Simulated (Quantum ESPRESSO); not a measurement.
# Nb: equation of state with LDA

The system is Nb.

```xyz
1
Lattice="-1.6640 1.6640 1.6640 1.6640 -1.6640 1.6640 1.6640 1.6640 -1.6640" Properties=species:S:1:pos:R:3 pbc="T T T"
Nb    0.0000    0.0000    0.0000
```

```json
{"Program": "Quantum ESPRESSO 7.5", "Task": "equation of state", "Functional": "LDA", "Potentials or basis": "GBRV 1.5 LDA", "Cutoff": "612 eV", "Density cutoff": "4898 eV", "k mesh": "11 × 11 × 11", "Occupations": "fermi-dirac, width 0.05 eV", "Spin": "no spin polarisation", "Form of the LDA correlation": "PZ81", "Mixing beta": "0.5", "Most SCF iterations": "120", "SCF threshold": "2e-10 Ry"}
```

```json
{"Equilibrium volume": "17.18 Å³/atom (rough: see the caveat)", "Bulk modulus": "185 GPa (rough)"}
```

Energy against volume, from the lowest point:
```
volume (Å³/atom)  energy (meV/atom)
          17.322               0.00
          17.691               7.69
          18.060              23.47
          18.428              46.63
          18.797              76.66
          19.165             112.95
          19.534             154.86
```

All runs of the series together: 28 s on 2 threads of Arm Neoverse V1, on a shared host.

Caveat: the minimum lies near or beyond the end of the volumes run.
